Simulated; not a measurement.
# KCuO$_{2}$, a database entry at a rescaled volume

```
Cu K O
1.0
     2.19671    5.87412    0.00000
     2.19671   -5.87412    0.00000
     0.00000    0.00000   -5.43980
Cu K O
2 2 4
Direct
  0.00590 0.99410 0.75000
  0.99410 0.00590 0.25000
  0.30050 0.69950 0.75000
  0.69950 0.30050 0.25000
  0.10490 0.89510 0.00000
  0.89510 0.10490 0.50000
  0.89510 0.10490 0.00000
  0.10490 0.89510 0.50000
```

Method: r2SCAN, collinear spin; PAW, plane waves to 500 eV, 5×5×4 Γ-centred mesh, fermi-dirac occupations (width 0.1 eV), atoms fixed.

The state carries no moments; the state need not be the lowest.

(1) Where is the largest force?

(2) Is there a gap, and of what kind?

(3) What do density and ELF say about some of the short contacts?

(4) What is the character of the valence top and the conduction bottom?

Origin: a database entry at a rescaled volume. Caveats: the input typed no starting moments; atoms or cell far from equilibrium.

Results:

(1) The largest is on Cu1 (and as large on other atoms): 1.73 eV/Å, components (0.00, -1.73, 0.00). It makes 131° with the line to a nearest neighbour, O5 at 1.79 Å.

(2) The gap is 1.18 eV, indirect or between spins (the least direct gap found is 1.55 eV).

(3) Cu–O at 1.79 Å: least valence density 0.99 e/Å³ and ELF 0.32 there. K–O at 2.67 Å: least valence density 0.13 e/Å³ and ELF 0.03 there, a closed-shell (ionic or weak) contact. These are pseudo-fields; inside the PAW spheres they differ from the all-electron ones.

(4) Within 0.7 eV of the edges, the states project mainly on O p (68 %) and Cu d (29 %) below the gap and on O p (57 %) and Cu d (37 %) above it.

Time and hardware: the run behind this (8 atoms in its input) took 2 min of wall time on one thread (processor not recorded). The program was a development build.
